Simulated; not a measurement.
Crystal: SnS.

```
Sn S
1.0
     0.00000    2.90000    2.90000
     2.90000    0.00000    2.90000
     2.90000    2.90000    0.00000
Sn S
1 1
Direct
  0.50000 0.50000 0.50000
  0.00000 0.00000 0.00000
```

Measurements of this composition are mostly on another form, of space group No. 62.

Program: an electronic-structure code. Alike in all runs: potentials or basis built-in PAW; cell as given. Hardware: 2 threads of Arm Neoverse V2, with other jobs on the host.

Problem. Order these runs on this cell by their wall time, lowest first.
A. task single point; level r2SCANh; spin SOC, no magnetisation; k mesh 5 × 5 × 5; cutoff (eV) 500; smearing cold 0.05 eV; driver calculator; other keys kpoints.mp_grid.shift = [0.5, 0.5, 0.5]; …
B. task single point; level r2SCAN+rVV10; spin collinear, zero start; k mesh 8 × 8 × 8; cutoff (eV) 450; smearing fixed; driver chain; other keys scf.mixing.algorithm = msr1; scf.mixing.beta = 0.7; …
C. task Born charges; level r2SCANh; spin off; k mesh 5 × 5 × 5; cutoff (eV) 500; smearing fixed

Solution. B (7.8 s), C (43 s), A (430 s).

Caveats: the starting moments weren't kept (some runs); the cutoff lies under the one recommended for these potentials (some runs).

Runs at the PBE level aren't shown here.
